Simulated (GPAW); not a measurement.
Runs of GPAW 26.7.0 on SnS. The structure is orthorhombic, space group Pnma (No. 62). The conventional cell has a = 11.200 Å, b = 3.987 Å, c = 4.334 Å, α = 90.00°, β = 90.00°, γ = 90.00°. Sn (site symmetry m) has 3 S at 2.63 to 2.67 Å as nearest neighbours. Around S (site symmetry m) lie 3 Sn at 2.63 to 2.67 Å. 

```csv
task,level,potentials or basis,cell,cutoff (eV),smearing,kernel,eta,response ecut,scissors,maxiter,other keys,mesh quality,gap on the mesh (eV),pressure (GPa),largest force (eV/Å)
eps q,BLYP,"PAW data sets generated in the run's folder for this functional, pw",as given,500,fermi-dirac 0.001 eV,RPA,-,50 eV,-,150,-,not flagged,1.13,-,-
single point,PBE,"GPAW PAW data sets (gpaw-data 1.2.1), pw","atoms moved at random, drawn with an rms of 0.02 Å",450,fermi-dirac 0.05 eV,-,-,-,-,80,-,coarse,1.02,1.0,0.28
eps q,PBE,"GPAW PAW data sets (gpaw-data 1.2.1), pw","atoms moved at random, drawn with an rms of 0.02 Å",450,fermi-dirac 0.001 eV,ALDA,-,80 eV,-,150,-,not flagged,1.02,-,-
single point,BLYP,"PAW data sets generated in the run's folder for this functional, pw",as given,500,fermi-dirac 0.01 eV,-,-,-,-,150,-,coarse,1.13,(a),0.23
```

Alike in all rows: no spin polarisation; k mesh 2 × 4 × 3.

**Question.** Fill in the values left out.

**Answer.** (a) 6.0.

Caveats: some runs use coarse meshes; spin-orbit coupling is left out, which moves the levels of the heavy elements; the cutoff is short for stress and forces, so pressures can be off by a GPa or more (some runs); an odd mesh through Γ misses points on the zone boundary, where band edges often lie (some runs).

A k mesh can miss the band edges, and the runs leave out spin-orbit coupling on Sn.

Time and hardware: 4 timed runs behind this (inputs of 8 atoms) needed 69 s to 30 min of wall time each, on one thread of Arm Neoverse V1 or Arm Neoverse V2. Among them: PBE single point, 69 s; BLYP single point, 1.7 min. The times give a sense of scale, and aren't a controlled comparison. The hosts were shared, so the times are rough.
